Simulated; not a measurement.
Input and command of a calculation (plane waves; scalar-relativistic PAW potentials unless the input names others):

```yaml
crystal:
  lattice:
    - [2.9170229384, 0.0, 0.0]
    - [0.0, 2.9170229384, 0.0]
    - [0.0, 0.0, 2.9170229384]
  atoms:
    - { symbol: Mn, position: [0.0, 0.0, 0.0], spin: 2.93 }
    - { symbol: V, position: [0.5, 0.5, 0.5], spin: -2.16 }
basis:
  ecutwfc: 500
kpoints:
  mp_grid: { grid: [14, 14, 14] }
hamiltonian:
  xc: r2scan
scf:
  max_iter: 100
output:
  forces: true
  eigenvalues: true
  stress: true
magnetization:
  spin_polarized: true
```

```bash
dft run input.yaml --threads 1 --pin off --max-ram 2560MiB --backend cpu --events-out ev --progress --plain --runs-dir out
```

Will this input run?

The program refuses it, because of no occupation method (scf.occupations: {"method": "gaussian", "width": 0.1} → not typed). With the sound run's settings it is accepted.

Abridged log:
```
Error: YAML parse error: `scf.occupations.method` is required: fixed only where the cell keeps a band gap throughout the run, explicit beside scf.occupations.values (under evaluate: without them), else a smearing such as fermi_dirac (scf.occupations.width is optional; its entry in the input reference gives the default)
```